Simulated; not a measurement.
The system is BaFeO3.

```
Ba Fe O
1.0
     4.02000    0.00000    0.00000
     0.00000    4.02000    0.00000
     0.00000    0.00000    4.02000
Ba Fe O
1 1 3
Direct
  0.00000 0.00000 0.00000
  0.50000 0.50000 0.50000
  0.50000 0.00000 0.50000
  0.00000 0.50000 0.50000
  0.50000 0.50000 0.00000
```

Alike in all runs: program unnamed; functional PBEsol; potentials or basis built-in PAW; cutoff 420 eV (not typed: the program's choice for these potentials); k mesh 7 × 7 × 7; occupations fermi-dirac, width 0.05 eV.

The same cell was started in several ways:

```tsv
start	free energy over the lowest (meV/atom)	net moment (μB)	site or absolute moments (μB)	gap
collinear spin, ferromagnetic start of up to 4.5 μB	0.0	3.86	Ba +0.01; Fe +2.99; O +0.18	none (metal or under the smearing width)
no spin polarisation	232.1	-	-	none (metal or under the smearing width)
collinear spin, ferromagnetic start of up to 3 μB	0.0	3.86	Ba +0.01; Fe +2.99; O +0.18	none (metal or under the smearing width)
collinear spin, random start of up to 2.92 μB	0.0	-3.86	Ba -0.01; Fe -2.99; O -0.18	none (metal or under the smearing width)
```

Allowing spin polarisation gains 232 meV/atom. A still lower state may exist.

Caveats: the cell is far from rest, so the order of the states can change on relaxing; semilocal functionals often make such compounds metallic where correlation or magnetic order opens a gap, which also shifts bond lengths; a cell with one magnetic atom can't hold antiferromagnetic order, which such compounds often take (some runs).

Cost: 4 timed runs behind this (PBEsol single point; inputs of 5 atoms) took 1.3 to 4.6 s of wall time each, on 2 threads of Arm Neoverse V2. Launch command: `dft run input.yaml --threads 2 --pin off --max-ram 5632MiB --backend cpu --events-out ev --progress --plain --runs-dir out`. The hosts were shared, so the times are rough. The program was a development build.
